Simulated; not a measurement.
A surface is cut from this relaxed crystal of Si:

```
Si
1.0
     0.00000    2.73488    2.73488
     2.73488    0.00000    2.73488
     2.73488    2.73488    0.00000
Si
2
Direct
  0.50000 0.50000 0.50000
  0.75000 0.75000 0.75000
```

Miller indices refer to the conventional cell of Fd-3m (No. 227), a = 5.470 Å, b = 5.470 Å, c = 5.470 Å, α = 90.00°, β = 90.00°, γ = 90.00°. The bulk's gap is 0.61 eV.

Level of theory: DFT PBE, scalar-relativistic, plane waves, PAW. Cutoff 420 eV, Gaussian smearing of 0.05 eV, no spin polarisation. A dipole correction acts along the normal.

This cut of an insulator is polar or leaves open shells, so the slab is metallic here; real surfaces compensate by reconstruction or adsorbates.

A relaxed slab with low-index faces, about a nanometre thick, has these properties:

```
Surface energy (mean of both faces) : 2.15 J/m²
Gap of the slab on the mesh         : none (metal or semimetal)
Work function                       : 5.43 eV
```

Task: Which low-index plane was cut?

Result: The (100) plane.

Gaps are read on the k points sampled, so a band crossing between them can be missed.

Time and hardware: 4 of the runs behind this (inputs of 2 to 11 atoms) took 8.2 to 94 s of wall time each, on 1 to 4 threads of various Arm Neoverse and Intel Xeon processors. The hosts were shared, and the program was a development build.
